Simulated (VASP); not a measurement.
MgAu:

```xyz
2
Lattice="3.3055 0.0000 0.0000 0.0000 3.3055 0.0000 0.0000 0.0000 3.3055" Properties=species:S:1:pos:R:3 pbc="T T T"
Mg    1.6528    1.6528    1.6528
Au    0.0000    0.0000    0.0000
```

* Program: VASP 6.6.1
* Task: relaxation of cell and atoms
* Functional: PBE
* Dispersion: D3(BJ)
* Potentials or basis: VASP PAW PBE potentials, release 64 (Mg, Au)
* Cutoff: 600 eV
* k mesh: 14 × 14 × 14
* Occupations: gaussian, width 0.1 eV
* Spin: no spin polarisation

At the start: pressure -4.6 GPa; volume 18.06 Å³/atom.

**Question.** How do energy, volume and symmetry change on relaxing?

**Answer.** Over 3 steps the energy falls by 14.8 meV/atom and the volume is 17.09 Å³/atom (-5.4 %); space group Pm-3m (No. 221, to 0.05 Å).

The path:
| step | energy change (eV) | largest force (eV/Å) | pressure (GPa) | volume (Å³) |
| --- | --- | --- | --- | --- |
| 1 | 0.0000 | 0.0000 | -4.62 | 36.12 |
| 2 | -0.0250 | 0.0000 | 2.13 | 33.46 |
| 3 | -0.0296 | 0.0000 | 0.01 | 34.17 |

Final structure:
```
Mg Au
1.0
     3.24510    0.00000    0.00000
     0.00000    3.24510    0.00000
     0.00000    0.00000    3.24510
Mg Au
1 1
Direct
  0.50000 0.50000 0.50000
  0.00000 0.00000 0.00000
```

Caveat: pairwise dispersion overbinds metals, which lowers pressure and volume.

Time and hardware: the PBE+D3(BJ) cell relaxation behind this (2 atoms in its input) needed 62 s (wall time) on one MPI rank of Intel Xeon Platinum 8488C (Sapphire Rapids). The command was `mpirun -np 1 vasp_std > vasp.out`. The host was shared with other jobs, which can slow a run.
